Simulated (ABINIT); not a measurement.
Crystal: TePtSe.

```xyz
3
Lattice="3.9077 0.0000 0.0000 -1.9538 3.3841 0.0000 0.0000 0.0000 5.3424" Properties=species:S:1:pos:R:3 pbc="T T T"
Pt    0.0000    2.2561    5.3023
Te    0.0000    0.0000    1.3496
Se    1.9538    1.1280    4.0330
```

The cell comes from a database or a generator and needn't be the stable form of this composition.

Base run:

- Program: ABINIT 10.8.3 (patched build)
- Functional: PBEsol
- Potentials or basis: PseudoDojo NC SR PBEsol v0.4.1 standard
- Cutoff: 1170 eV
- k mesh: 8 × 8 × 5
- Occupations: fermi-dirac, width 0.05 eV
- Spin: no spin polarisation

Its results: band gap on the k mesh none (metal or under the smearing width); pressure -2.2 GPa; largest force 0.181 eV/Å.

Problem. The run is repeated on the same cell with these changes: functional from PBEsol to LDA; potentials or basis from PseudoDojo NC SR PBEsol v0.4.1 standard to JTH PAW LDA v2.0; cutoff from 1170 eV to 435 eV; valence electrons from 50 to 22. What comes out?

Solution. Band gap on the k mesh none (metal or under the smearing width); pressure -3.8 GPa; largest force 0.260 eV/Å.

Not every run made on this cell is shown here.

Wall-clock times with 3 atoms in the input: LDA band structure, 2 min on one thread of Intel Xeon Platinum 8259CL (Skylake/Cascade Lake); PBEsol single point, 6.2 min on one thread of Arm Neoverse V2. Launch command: `abinit run.abi > log 2>&1`. The times give a sense of scale, and aren't a controlled comparison. The hosts were shared with other jobs, which can slow a run.
